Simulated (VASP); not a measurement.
A run of VASP 6.6.1:

Contents of INCAR:

```
PREC = Accurate
ENCUT = 600
EDIFF = 1E-6
ISMEAR = -1
SIGMA = 0.05
LREAL = F
LASPH = T
NELM = 60
ALGO = Normal
ISIF = 3
LWAVE = F
LCHARG = F
GGA = PE
IBRION = 2
NSW = 40
EDIFFG = -0.01
PSTRESS = 50
```

Contents of KPOINTS:

```
regular mesh
0
Gamma
  5 5 5
```

Contents of POSCAR:

```
Al2O3
1.0
    2.3988000139      1.3849478338      4.4627087000
   -2.3988000139      1.3849478338      4.4627087000
    0.0000000000     -2.7698956675      4.4627087000
Al O
4 6
Direct
    0.6931981500      0.6931981500      0.6931981500
    0.3068018500      0.3068018500      0.3068018500
    0.5000000000      0.5000000000      0.5000000000
    0.0000000000      0.0000000000      0.0000000000
    0.1079725200      0.3960377100      0.7203614700
    0.2796385300      0.8920274800      0.6039622900
    0.6039622900      0.2796385300      0.8920274800
    0.3960377100      0.7203614700      0.1079725200
    0.7203614700      0.1079725200      0.3960377100
    0.8920274800      0.6039622900      0.2796385300
```

Potentials or basis: VASP PAW PBE potentials, release 64 (Al, O).

Run with:

```bash
$ cat potpaw_PBE.64/Al/POTCAR potpaw_PBE.64/O/POTCAR > POTCAR
$ mpirun -np 1 vasp_std > vasp.out
```

Hardware: 1 thread of Intel(R) Xeon(R) 6975P-C (Granite Rapids) (shared host).

Estimate the wall time of this run.

It took 4.2 min on 1 thread of Intel(R) Xeon(R) 6975P-C (Granite Rapids), on a shared host, peak memory 0.28 GiB. Counts: scf iterations 57, k points 23, ion steps 9.
